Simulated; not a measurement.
AgCl under compression and expansion

```yaml
crystal:
  lattice:
    - [0.00000, 2.77266, 2.77266]
    - [2.77266, 0.00000, 2.77266]
    - [2.77266, 2.77266, 0.00000]
  atoms:
    - { symbol: Ag, position: [0.00000, 0.00000, 0.00000] }
    - { symbol: Cl, position: [0.50000, 0.50000, 0.50000] }
```

Conventional cell: a = 5.545 Å, b = 5.545 Å, c = 5.545 Å, α = 90.00°, β = 90.00°, γ = 90.00°. Ag (atom 1) is surrounded by 6 Cl at 2.77 Å. Cl (atom 2) has 6 Ag at 2.77 Å as nearest neighbours.

Structure from Materials Project entry mp-22922 (possibly hypothetical), not relaxed further.

Methods: DFT, r2SCAN, all-electron LAPW, scalar-relativistic; DFT, r2SCAN, PAW with the program's default frozen-core files, scalar-relativistic.

For LAPW: a Γ-centred 9×9×9 k mesh, Fermi–Dirac smearing of 0.01 eV, basis error target 0.5 meV/atom, no spin polarisation. PAW takes a cutoff of 500 eV at this cell (files made with PBE, cores remade for this functional). The runs share mesh, smearing and spin set-up. Plane-wave (PAW) pressures include the program's estimate of the Pulay term.

The cell above is scaled evenly, with fractional coordinates and shape held.

```
V/V(cell)  V (Å³/atom)  P, LAPW (GPa)  P, PAW (GPa)  gap on the k mesh, LAPW (eV)  free energy over the lowest listed, PAW (meV/atom)
   0.9600       20.463           2.29          2.28                          1.53                                                 5.8
   0.9800       20.889           1.08          1.07                          1.53                                                 1.4
   1.0000       21.315           0.00         -0.01                          1.52                                                 0.0
   1.0200       21.742              ?             ?                             ?                                                   ?
   1.0400       22.168          -1.78         -1.79                          1.53                                                 5.0
```

Q: Fill in the row V/V(cell) = 1.0200.

A: P, LAPW (GPa) = -0.95, P, PAW (GPa) = -0.96, gap on the k mesh, LAPW (eV) = 1.52, free energy over the lowest listed, PAW (meV/atom) = 1.3.

Q: What do Birch–Murnaghan fits to the pressures give?

A: LAPW: V0 = 21.32 Å³/atom, B0 = 50 GPa, B0′ = 5.2; PAW: V0 = 21.31 Å³/atom, B0 = 50 GPa, B0′ = 5.2.

PAW's V0 lies -0.02 % from the all-electron value and its B0 0.1 %. Symmetry fixes shape and coordinates here, so this is the relaxed modulus.

Cost: 10 timed runs behind this (inputs of 2 atoms) took 5.5 to 15 s of wall time each (median 10 s), on one thread (processor not recorded). The program was a development build.
